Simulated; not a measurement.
Ir: competing structures

Computed with an electronic-structure code, DFT r2SCAN, scalar-relativistic, plane waves, PAW. Settings: cutoff 500 eV, Γ-centred meshes no coarser than 0.19 Å⁻¹ for metals and 0.3 Å⁻¹ for insulators (2π included), Gaussian smearing.

Temperature and zero-point effects are left out. Only the structures computed here compete, so a lower one can exist. For metals, differences of a few meV/atom aren't resolved. Spin–orbit coupling is left out. No run is spin-polarised.

```csv
#,started from,space group,atoms,V (Å³/atom),ΔE (meV/atom),gap on mesh (eV)
1,database cell,Fm-3m (No. 225),1,14.2,0,0.00
2,dhcp type,P6_3/mmc (No. 194),4,14.2,42,0.00
3,samarium (9R) type,R-3m (No. 166),3,14.2,58,0.00
4,database cell,P6_3/mmc (No. 194),2,14.3,89,0.00
5,omega type,P6/mmm (No. 191),3,14.6,360,0.00
6,"black phosphorus type, changed",Fmmm (No. 69),2,15.0,366,0.00
7,"alpha-gallium type, changed",I4/mmm (No. 139),2,15.7,390,0.00
8,beta-tungsten (A15) type,Pm-3n (No. 223),8,14.8,560,0.00
9,simple hexagonal type,P6/mmm (No. 191),1,15.6,588,0.00
10,beta-tin type,I4_1/amd (No. 141),2,15.9,687,0.00
11,bcc type,Im-3m (No. 229),1,14.7,703,0.00
12,diamond type,Fd-3m (No. 227),2,21.1,1013,0.00
13,simple cubic type,Pm-3m (No. 221),1,16.6,1031,0.00
14,lonsdaleite type,P6_3/mmc (No. 194),4,21.2,1072,0.00
15,"graphite type, changed",P6_3/mmc (No. 194),4,18.9,1544,0.00
```

The lowest structure: Space group Fm-3m (No. 225), cubic, a = 3.844 Å. Around Ir lie 12 Ir at 2.72 Å.

```
Ir
1.0
     0.00000    1.92208    1.92208
     1.92208    0.00000    1.92208
     1.92208    1.92208    0.00000
Ir
1
Direct
  0.00000 0.00000 0.00000
```

The second: Space group P6_3/mmc (No. 194), hexagonal, a = 2.721 Å, c = 8.877 Å. Around Ir on Wyckoff site a (2 atoms of the primitive cell) lie 12 Ir at 2.72 Å; around Ir on Wyckoff site d (2 atoms of the primitive cell) lie 12 Ir at 2.72 Å.

Run times: 24 of the runs behind this (r2SCAN cell relaxation) needed 5.5 s to 9.4 min of wall time each (median 94 s), on 1 to 8 threads of various Arm Neoverse and Intel Xeon processors (where recorded). Some hosts were shared with other jobs. The program was a development build.
